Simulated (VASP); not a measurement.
Crystal: LaTe.

```
La Te
1.0
     0.00000    3.21800    3.21800
     3.21800    0.00000    3.21800
     3.21800    3.21800    0.00000
La Te
1 1
Cartesian
  0.0000 0.0000 0.0000
  3.2180 3.2180 3.2180
```

- Program: VASP 6.6.1
- Task: relaxation of cell and atoms
- Functional: PBEsol
- Potentials or basis: VASP PAW PBE potentials, release 64 (La, Te)
- Cutoff: 600 eV
- k mesh: 7 × 7 × 7
- Occupations: fermi-dirac, width 0.05 eV
- Spin: no spin polarisation

At the start: pressure -1.3 GPa; volume 33.32 Å³/atom.

Question: How do energy, volume and symmetry change on relaxing?

Answer: Over 3 steps the energy falls by 2.8 meV/atom and the volume is 32.63 Å³/atom (-2.1 %); space group Fm-3m (No. 225, to 0.05 Å).

Step by step:
```tsv
step	energy change (eV)	largest force (eV/Å)	pressure (GPa)	volume (Å³)
1	0.0000	0.0000	-1.25	66.65
2	-0.0019	0.0000	1.09	64.17
3	-0.0055	0.0000	0.00	65.26
```

Final structure:
```
La Te
1.0
     0.00000    3.19552    3.19552
     3.19552    0.00000    3.19552
     3.19552    3.19552    0.00000
La Te
1 1
Direct
  0.00000 0.00000 0.00000
  0.50000 0.50000 0.50000
```

Caveat: the PAW data sets were made with another functional, which shifts forces and pressure a little.

The PBEsol cell relaxation behind this (2 atoms in its input) took 93 s (wall time) on one MPI rank of Intel Xeon Platinum 8175M (Skylake/Cascade Lake). Command: `mpirun -np 1 vasp_std > vasp.out`. The host was shared with other jobs.
